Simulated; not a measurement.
# Pressure coefficients of EuSe

```xyz
2
Lattice="0.0000 3.0644 3.0644 3.0644 0.0000 3.0644 3.0644 3.0644 0.0000" Properties=species:S:1:pos:R:3 pbc="T T T"
Eu    0.0000    0.0000    0.0000
Se    3.0644    3.0644    3.0644
```

Structure from Materials Project entry mp-21009 (possibly hypothetical), not relaxed further.

Semilocal functionals without a Hubbard term describe localised f shells poorly; where the shell is localised, the real material differs.

Other magnetic orders may lie lower; this is the state that the run reached.

Spin–orbit coupling is left out, though it moves levels of the heavy atoms by tenths of an eV or more.

Theory: DFT, PBEsol, all-electron LAPW, scalar-relativistic.

Sampling and basis: a Γ-centred 9×9×9 k mesh, Fermi–Dirac smearing of 0.03 eV, basis error target 1 meV/atom, spin-polarised from start moments Eu1 7 μB.

The cell is scaled evenly with fractional coordinates held.

| V/V(cell) | P (GPa) | cell moment (μB) |
| --- | --- | --- |
| 0.9600 | -1.53 | 6.981 |
| 0.9800 | -2.40 | 6.983 |
| 1.0000 | -3.18 | 6.984 |
| 1.0200 | -3.86 | 6.987 |

From the rows at 0.9800 and 1.0200, what is the bulk modulus at the cell's volume?

B = −ΔP/Δln V = −[(-3.86) − (-2.40)]/0.04001 = 36.5 GPa. This is the modulus at -3.18 GPa, not at zero pressure.

How does the moment scale with volume?

dln M/dln V = ln(6.987/6.983)/0.04001 = 0.01: the moment hardly moves, as with a saturated or integer moment.

Predict the row at V/V(cell) = 1.0400. How far is a linear estimate of P off?

P = -4.45 GPa, moment 6.992 μB. The linear estimate P(cell) − B ln(V/V(cell)) = -4.61 GPa misses by 0.16 GPa, since the modulus falls on expansion.

Cost: 5 timed runs behind this (inputs of 2 atoms) took 18 to 33 s of wall time each (median 23 s), on one thread of AMD EPYC 9R45 (Zen 5). Launch command: `dft run input.yaml --threads 1 --pin off --max-ram 3072MiB --backend cpu --events-out ev --progress --plain --runs-dir out`. The hosts were shared, so the times are rough. The program was a development build.
